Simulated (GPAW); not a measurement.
Runs of GPAW 26.7.0 on TiC. It takes space group Fm-3m (No. 225, cubic). Conventional cell: a = 4.331 Å, b = 4.331 Å, c = 4.331 Å, α = 90.00°, β = 90.00°, γ = 90.00°. Ti (site symmetry m-3m) is surrounded by 6 C at 2.17 Å. Around C (site symmetry m-3m) lie 6 Ti at 2.17 Å. The cell is a database's computed one.

| task | level | potentials or basis | cell | k mesh | smearing | eigensolver | optimizer | fmax | max steps | convergence | gap on the mesh (eV) | pressure (GPa) | relaxed volume (Å³/atom) |
| --- | --- | --- | --- | --- | --- | --- | --- | --- | --- | --- | --- | --- | --- |
| relaxation of cell and atoms | BLYP+D3(BJ) | PAW data sets generated in the run's folder for this functional, pw | relaxed | 11 × 11 × 11 | fermi-dirac 0.05 eV | davidson | FIRE | 0.01 eV/Å | 100 | density=1e-05 forces=0.0001 | none | -0.1 | 9.85 |
| single point | PBEsol | PAW data sets generated in the run's folder for this functional, pw | as given | 11 × 11 × 11 | gaussian 0.02 eV | - | - | - | - | - | none | -5.9 | - |
| single point | RPBE | the program's PAW data sets (release 1.2.1) made for this functional, pw | as given | 11 × 11 × 11 | gaussian 0.02 eV | - | - | - | - | - | none | (b) | - |
| relaxation of cell and atoms | revPBE+D4 | the program's PAW data sets (release 1.2.1) made for this functional, pw | relaxed | 11 × 11 × 11 | fermi-dirac 0.05 eV | - | BFGS | 0.01 eV/Å | 40 | density=1e-05 forces=0.0001 | none | 0.1 | 9.94 |
| relaxation of cell and atoms | revPBE+D3(BJ) | the program's PAW data sets (release 1.2.1) made for this functional, pw | relaxed | 11 × 11 × 11 | fermi-dirac 0.05 eV | - | FIRE | 0.01 eV/Å | 40 | density=1e-05 forces=0.0001 | none | -0.1 | 9.78 |
| band structure | MS2 | GPAW PAW data sets (gpaw-data 1.2.1), pw | as given | 9 × 9 × 9 | fermi-dirac 0.05 eV | - | - | - | - | - | - | (a) | - |

Alike in all rows: no spin polarisation; cutoff (eV) 800.

Q: Estimate the missing entries.

A: (a) -0.6; (b) 5.6.

Caveats: the real-space grid changes only in steps as the cell moves (some runs); pairwise dispersion overbinds metals, which lowers pressure and volume (some runs); the PAW data sets were made with another functional, which shifts forces and pressure a little (some runs).

A gap of «none» marks a metal or a gap under the smearing width.

Runs at the PBE level aren't shown here.

Wall times with 2 atoms in the input: RPBE single point, 20 s; PBEsol single point, 31 s; MS2 band structure, 45 s; revPBE+D4 cell relaxation, 1.7 min; revPBE+D3(BJ) cell relaxation, 2 min; BLYP+D3(BJ) cell relaxation, 2 min. They ran on one thread of Arm Neoverse V2 or Intel Xeon Platinum 8259CL (Skylake/Cascade Lake). Each time covers all that its run computed. The hosts were shared with other jobs.
